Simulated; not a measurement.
NbN: field gradients at two levels of theory

Cell: an entry of the Crystallography Open Database (COD), whose atoms a relaxation with PBE at fixed cell left in place.

```
Nb N
1.0
     2.96700    0.00000    0.00000
    -1.48350    2.56950    0.00000
     0.00000    0.00000    5.53800
Nb N
2 2
Direct
  0.33333 0.66667 0.25000
  0.66667 0.33333 0.75000
  0.00000 0.00000 0.00000
  0.00000 0.00000 0.50000
```

Atom numbers follow the list; atoms alike are taken as one site, whose name carries the number of the first.

First run. Computed with an electronic-structure code: DFT, PBE, plane waves and PAW, scalar-relativistic, collinear spin, 420 eV cutoff, Γ-centred 18×18×9 k-points, Fermi–Dirac smearing 0.05 eV. Start moments as typed (μB): 2 on each Nb, none on the rest.

| site | atom | V_zz (10²¹ V/m²) | η |
| --- | --- | --- | --- |
| Nb | 1 | 3.83 | 0.00 |
| N | 3 | -0.80 | 0.00 |

Second run. The same atoms and settings, except that the functional is PBEsol.

Q: Given the first result, estimate the second.

A: 

| site | atom | V_zz | η | change of V_zz |
| --- | --- | --- | --- | --- |
| Nb | 1 | 3.94 | 0.00 | +0.11 |
| N | 3 | -0.81 | 0.00 | -0.01 |

The largest change of V_zz is on Nb, from 3.83 to 3.94. In per cent, |V_zz| changes by +3 on Nb (all sites that start above 2).

With no gap above 0.1 eV, as in a metal, the gradients can converge slowly in k. Without spin–orbit coupling (the program notes it for Nb) the gradients can shift by some per cent, and by up to a factor of two, as the program warns. The start moments die out, and the run ends without spin.
For the first run: At this cell the PBE pressure is 5 GPa, so with PBE the cell would grow if it were relaxed.
For the second run: At this cell the principal stresses reach 5 GPa in size with PBEsol, which can matter for small gradients.

Of two timed runs behind this (inputs of 4 atoms), the shorter took 15 s of wall time and the longer 16 s, on one thread of AMD EPYC 9R14 (Zen 4). Launch command: `dft run input.yaml --threads 1 --pin off --max-ram 3072MiB --backend cpu --events-out ev --progress --plain --runs-dir out`. The hosts were shared with other jobs. The program was a development build.
